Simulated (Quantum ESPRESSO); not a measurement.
# PIr2 under changes of volume

One of the cells (14.131 Å³/atom); the others are scaled copies at fixed shape and fractional positions:

```
Ir P
1.0
     0.00000    2.76750    2.76750
     2.76750    0.00000    2.76750
     2.76750    2.76750    0.00000
Ir P
2 1
Direct
  0.75000 0.75000 0.75000
  0.25000 0.25000 0.25000
  0.00000 0.00000 0.00000
```

* Program: Quantum ESPRESSO 7.5
* Functional: PBEsol
* Potentials or basis: GBRV 1.5 PBEsol
* Cutoff: 612 eV
* Density cutoff: 4898 eV
* k mesh: 8 × 8 × 8
* Occupations: fermi-dirac, width 0.05 eV
* Spin: no spin polarisation

```csv
volume (Å³/atom),energy over the lowest point (meV/atom),pressure (GPa)
13.283,53.24,21.5
13.566,?,?
13.848,5.20,6.1
14.131,0.00,-0.3
14.414,5.55,-6.0
14.696,20.61,-11.1
14.979,44.10,-15.6
```

Q: What does the run at 13.566 Å³/atom give?

A: Energy over the lowest point 22.43 meV/atom; pressure 13.4 GPa.

Worked out: A Birch-Murnaghan fit of order 3 (a polynomial in V^(-2/3)) to the other rows has its minimum at 14.12 Å³/atom with B0 = V·E''(V) = 304 GPa and B' = 4.9. It gives 22.38 meV/atom at 13.566 Å³/atom, against the run's 22.43, and -dE/dV = 13.5 GPa, against 13.4.

Energies are extrapolated to zero smearing.

Cost: 7 timed runs behind this (PBEsol single point; inputs of 3 atoms) took 11 to 16 s of wall time each (median 12 s), on 2 MPI ranks of Arm Neoverse V2. Launch command: `OMP_NUM_THREADS=1 mpirun -n 2 pw.x -nk 2 -in pw.in > pw.out`. The hosts were shared, so the times are rough.
